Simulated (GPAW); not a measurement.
A run of GPAW 26.7.0 is set up as follows.

run.py

```python
from ase import Atoms
from ase.dft.bandgap import bandgap
from ase.io import write
from ase.units import GPa
from gpaw import GPAW, PW, setup_paths

setup_paths.insert(0, '.')

atoms = Atoms(['Pt', 'In', 'In'],
              cell=[[0.0, 3.182, 3.182],
                    [3.182, 0.0, 3.182],
                    [3.182, 3.182, 0.0]],
              scaled_positions=[[0.0, 0.0, 0.0],
                                [0.75, 0.75, 0.75],
                                [0.25, 0.25, 0.25]],
              pbc=True)

calc = GPAW(mode=PW(600),
            xc='PBEsol',
            kpts={'size': (7, 7, 7), 'gamma': True},
            occupations={'name': 'methfessel-paxton', 'order': 0, 'width': 0.05},
            nbands=35,
            convergence={'density': 1e-05, 'energy': 1e-05},
            maxiter=150,
            txt='gpaw.txt')
atoms.calc = calc
energy = atoms.get_potential_energy()
forces = atoms.get_forces()
stress = atoms.get_stress()
calc.write('gs.gpw')
write('result.traj', atoms)
print(f'Energy: {energy:.6f} eV')
print('Forces (eV/A):')
print(forces.round(4))
print('Stress (GPa):', (stress / GPa).round(3))
print('Fermi level:', round(calc.get_fermi_level(), 4), 'eV')
print(f'Gap: {bandgap(calc)[0]:.4f} eV, direct: {bandgap(calc, direct=True)[0]:.4f} eV')
```

Potentials or basis: PAW data sets generated in the run's folder for this functional, pw.

Run with:

```bash
$ gpaw-setup -f PBEsol In Pt
$ OMP_NUM_THREADS=1 python run.py
```

Question: Predict the pressure.

Answer: 0.0 GPa.

Question: Estimate the band gap on the k mesh.

Answer: None (metal or under the smearing width).

Spin-orbit coupling is left out, which matters for the levels of Pt.

Timing: the PBEsol single point behind this (3 atoms in its input) needed 34 s on one thread of Arm Neoverse V2. The host was shared with other jobs, which can slow a run.
